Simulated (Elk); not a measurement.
## BaS: band gap against volume per atom

Results calculated with Elk 11.2.3 patched, not measured. All-electron APW+lo DFT of a crystal at fixed atoms; Kohn-Sham levels at symmetry points; band -1 is the highest filled and +1 the lowest empty one at that point, spin up along a +z start moment, with the sphere and l that carry most of the state.

Cell of the first row (space group Fm-3m, No. 225):
```
BaS
1.0
      0.0000     3.1286     3.1286
      3.1286     0.0000     3.1286
      3.1286     3.1286     0.0000
Ba S
1 1
Direct
  0.00000 0.00000 0.00000
  0.50000 0.50000 0.50000
```

Settings of every row: method all-electron APW+lo; functional PBE; relativity scalar; k mesh 7x7x7; filling fermi-dirac; smearing width 0.0136 eV; radius times cutoff 8; density cutoff 16 1/bohr; wave l max 10; potential l max 7; inner l max 3; radial mesh scale 2; empty states per atom 8; radial step 4; loop limit 120; point nuclei yes; added local orbitals Ba f, S d.

Atom:
| element | start moment (sign of the seed field) | sphere radius (Å) |
| --- | --- | --- |
| Ba | 0 | 1.4817 |
| S | 0 | 1.1642 |

Limits: no spin-orbit coupling on heavy atoms; semilocal functionals tend to give too small a gap.

| row | volume per atom (Å³) | band gap (eV) | smallest direct gap on path (eV) |
| --- | --- | --- | --- |
| 1 | 30.622 | ? | ? |
| 2 | 31.273 | 2.148 | 2.224 |
| 3 | 31.925 | 2.183 | 2.273 |
| 4 | 32.251 | 2.199 | 2.296 |
| 5 | 32.576 | 2.214 | 2.317 |
| 6 | 32.902 | 2.228 | 2.338 |
| 7 | 33.228 | 2.241 | 2.357 |
| 8 | 33.879 | 2.267 | 2.393 |
| 9 | 34.531 | 2.29 | 2.426 |

Question: what band gap should row 1 give?

Worked fit of band gap. Take t = volume per atom − 33, in Å³. The shown rows have t = -1.727, -1.075, -0.749, -0.424, -0.098, 0.228, 0.879, 1.531. Least squares give band gap = 2.2323 + 0.04266 × t − 0.00341 × t² eV; a straight line predicts inner rows, each left out in turn, worse (root mean square 0.0027 against 0.00064 eV). The rows lie off it by 0.000, 0.001, 0.001, 0.000, 0.000, -0.001, 0.000, 0.000. The withheld row has t = -2.378, so the fit gives 2.2323 + 0.04266 × (-2.378) − 0.00341 × (-2.378)² = 2.112 eV.

The calculation gave 2.111 eV. The fit lies 0.001 eV (0.56 % of the column's range) above it, one unit of the last digit. This row lies beyond the range of the fit.

The other values of row 1: smallest direct gap on path 2.17 eV.

Cost: 9 timed runs behind this (inputs of 2 atoms) took 18 s to 1.7 min of wall time each (median 36 s), on one thread of Arm Neoverse N1 or Intel Xeon 6975P-C (Granite Rapids). Launch command: `OMP_NUM_THREADS=1 elk`. The hosts were shared with other jobs, which can slow a run.
